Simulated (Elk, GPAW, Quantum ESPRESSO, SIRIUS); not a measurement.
## Cost and result for the bulk modulus of Cu

**What was measured.** The bulk modulus of Cu (Copper) (Fm-3m) is reported as 139 GPa (pmc:10161880, doi:10.1107/S160057752300108X). The runs below try to reproduce it.

The structure is cubic, space group Fm-3m (No. 225). Conventional cell: a = 3.615 Å, b = 3.615 Å, c = 3.615 Å, α = 90.00°, β = 90.00°, γ = 90.00°. Around Cu (site symmetry m-3m) lie 12 Cu at 2.56 Å.

```tsv
rung	level	program and potentials	cutoff (eV)	k mesh	smearing	core time	chip	bulk modulus (GPa)	miss	notes
GGA + dispersion	revPBE+D3(zero damping)	GPAW, the program's PAW data sets (release 1.2.1) made for this functional	600	13 × 13 × 13	fermi-dirac 0.05	-	AMD EPYC 9R45 Zen 5	166.4	+19.7 %	-
GGA + dispersion	PBE+D4	GPAW, GPAW PAW data sets (gpaw-data 1.2.1)	600	13 × 13 × 13	fermi-dirac 0.05	-	AMD EPYC 9R45 Zen 5	161.4	+16.1 %	-
GGA	revPBE	GPAW, the program's PAW data sets (release 1.2.1) made for this functional	600	13 × 13 × 13	fermi-dirac 0.05	-	Intel Xeon Platinum 8488C Sapphire Rapids	124.8	-10.2 %	-
GGA	AM05	GPAW, PAW data sets generated for this functional	600	13 × 13 × 13	fermi-dirac 0.05	-	INTEL XEON PLATINUM 8581C Emerald Rapids	162.1	+16.6 %	-
GGA	PBE	Quantum ESPRESSO, GBRV 1.5 PBE	612	13 × 13 × 13	fermi-dirac 0.05	1.8 min	Intel Xeon Skylake/Cascade Lake	143.3	+3.1 %	-
GGA + dispersion	PBE+D3(BJ)	SIRIUS, all-electron FP-LAPW, apw+lo standard	-	13 × 13 × 13	fermi-dirac 0.05	-	Arm Neoverse V2	172.7	+24.2 %	-
GGA + dispersion	PBE+D3(zero damping)	SIRIUS, all-electron FP-LAPW, apw+lo standard	-	13 × 13 × 13	fermi-dirac 0.05	-	Arm Neoverse V2	169.8	+22.2 %	-
GGA + dispersion	PBE+D4	SIRIUS, all-electron FP-LAPW, apw+lo standard	-	13 × 13 × 13	fermi-dirac 0.05	-	Arm Neoverse V2	169.3	+21.8 %	-
GGA	PBEsol	SIRIUS, PseudoDojo 0.4.1 PBEsol standard (scalar relativistic)	1254	13 × 13 × 13	fermi-dirac 0.05	-	AMD EPYC 7R43 Zen 3	171.8	+23.6 %	-
GGA	PBEsol	Elk, all-electron APW+lo, large basis	-	13 × 13 × 13	fermi-dirac 0.05	-	AMD EPYC 7R43 Zen 3	168.7	+21.4 %	-
```

Times are single runs on shared hosts, so they are rough; meshes, cutoffs and the tasks' sizes weigh on the time. Task: equation of state. All rows: no spin polarisation. Smearing widths are in eV. The cell comes from a database and isn't always the measured one. For a metal such meshes aren't converged. Meshes are those of the run's cell of 1 atom unless a note names another. Misses use the values as printed. Runs on faulty files, with rough fits or with known faults for this quantity aren't shown. No row holds spin-orbit coupling.

By rung: GGA + dispersion 161.4 to 172.7; GGA 124.8 to 171.8 (GPa). Measured: 139 GPa (pmc:10161880, doi:10.1107/S160057752300108X). Closest is PBE (+3.1 %). The runs are for a static lattice, while measurements hold temperature and zero-point motion.

The version of Quantum ESPRESSO was 7.5.
